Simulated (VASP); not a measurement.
Crystal: CaNi2.

```
Ni Ca
1.0
     0.00000    3.56266    3.56266
     3.56266    0.00000    3.56266
     3.56266    3.56266    0.00000
Ni Ca
4 2
Cartesian
  2.6720 2.6720 0.8907
  2.6720 0.8907 2.6720
  0.8907 2.6720 2.6720
  0.8907 0.8907 0.8907
  5.3440 5.3440 5.3440
  3.5627 3.5627 3.5627
```

The cell is a database's computed one.

```yaml
Program: VASP 6.6.1
Task: relaxation of cell and atoms
Functional: optPBE-vdW
Potentials_or_basis: VASP PAW PBE potentials, release 64 (Ni, Ca_sv)
Cutoff: 600 eV
k_mesh: 7 × 7 × 7
Occupations: fermi-dirac, width 0.05 eV
Spin: collinear spin, ferromagnetic start
Starting_moments: "[1.0, 1.0, 1.0, 1.0, 0.0, 0.0] μB"
```

At the start: pressure 3.5 GPa; volume 15.07 Å³/atom.

Question: Where does the relaxation end?

Answer: Over 3 steps the energy falls by 5.7 meV/atom and the volume is 15.62 Å³/atom (+3.6 %); space group Fd-3m (No. 227, to 0.05 Å); moment 0.00 μB per cell.

The path:
```csv
step,energy change (eV),largest force (eV/Å),pressure (GPa),volume (Å³)
1,0.0000,0.0000,3.47,90.44
2,-0.0308,0.0000,-1.02,94.78
3,-0.0342,0.0000,0.01,93.70
```

Final structure:
```
Ni Ca
1.0
     0.00000    3.60494    3.60494
     3.60494    0.00000    3.60494
     3.60494    3.60494    0.00000
Ni Ca
4 2
Direct
  0.12500 0.12500 0.62500
  0.12500 0.62500 0.12500
  0.62500 0.12500 0.12500
  0.12500 0.12500 0.12500
  0.75000 0.75000 0.75000
  0.50000 0.50000 0.50000
```

Caveat: the PAW data sets were made with another functional, which shifts forces and pressure a little.

Timing: the optPBE-vdW cell relaxation behind this (6 atoms in its input) needed 20 min of wall time on one MPI rank of Intel Xeon Platinum 8488C (Sapphire Rapids). Launch command: `mpirun -np 1 vasp_std > vasp.out`. The host was shared with other jobs, which can slow a run.
